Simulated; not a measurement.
## How much do the gradients of SrHfO3 depend on the method?

Cell: a Materials Project structure (computed, not necessarily an observed phase).

Space group Pnma (No. 62); a = 5.7770, b = 8.1407, c = 5.7605 Å.

| site | Wyckoff | site symmetry | x | y | z |
| --- | --- | --- | --- | --- | --- |
| Sr | 4c | .m. | 0.5244 | 0.2500 | 0.5052 |
| Hf | 4b | -1 | 0.0000 | 0.0000 | 0.5000 |
| O9 | 8d | 1 | 0.2807 | 0.4652 | 0.7193 |
| O17 | 4c | .m. | 0.9866 | 0.2500 | 0.4337 |

One atom of each set is listed.

First run. Level of theory: DFT, PBE, plane waves and PAW, scalar-relativistic, 420 eV cutoff, Γ-centred 4×3×4 k-points, Fermi–Dirac smearing 0.02 eV.

| site | V_zz (10²¹ V/m²) | η |
| --- | --- | --- |
| Sr | -4.07 | 0.53 |
| Hf | 2.52 | 0.39 |
| O9 | 0.92 | 0.24 |
| O17 | 0.74 | 0.30 |

Second run. The same atoms and settings, except that the functional is r2SCAN and the cutoff is 500 eV.

Question: What does the second run give?

Answer: 

```csv
site,V_zz,η,change of V_zz
Sr,-4.25,0.54,-0.18
Hf,2.49,0.40,-0.03
O9,0.90,0.20,-0.02
O17,0.75,0.17,+0.01
```

The largest change of V_zz is on Sr, from -4.07 to -4.25. In per cent, |V_zz| changes by +4 on Sr, -1 on Hf, -2 to +1 on O (all sites that start above 0.5).

Without spin–orbit coupling the gradients at and beside Hf can be off by some per cent, at some sites by more.
For the first run: At this cell the PBE pressure is 6 GPa, so with PBE the cell would grow if it were relaxed. The entry's cell may itself be off.

Time and hardware: of two timed runs behind this (inputs of 20 atoms), the shorter needed 36 s of wall time and the longer 70 s, on one thread of Intel Xeon 6975P-C (Granite Rapids). Launch command: `dft run input.yaml --threads 1 --pin off --max-ram 2560MiB --backend cpu --events-out ev --progress --plain --runs-dir out`. The hosts were shared, and the program was a development build.
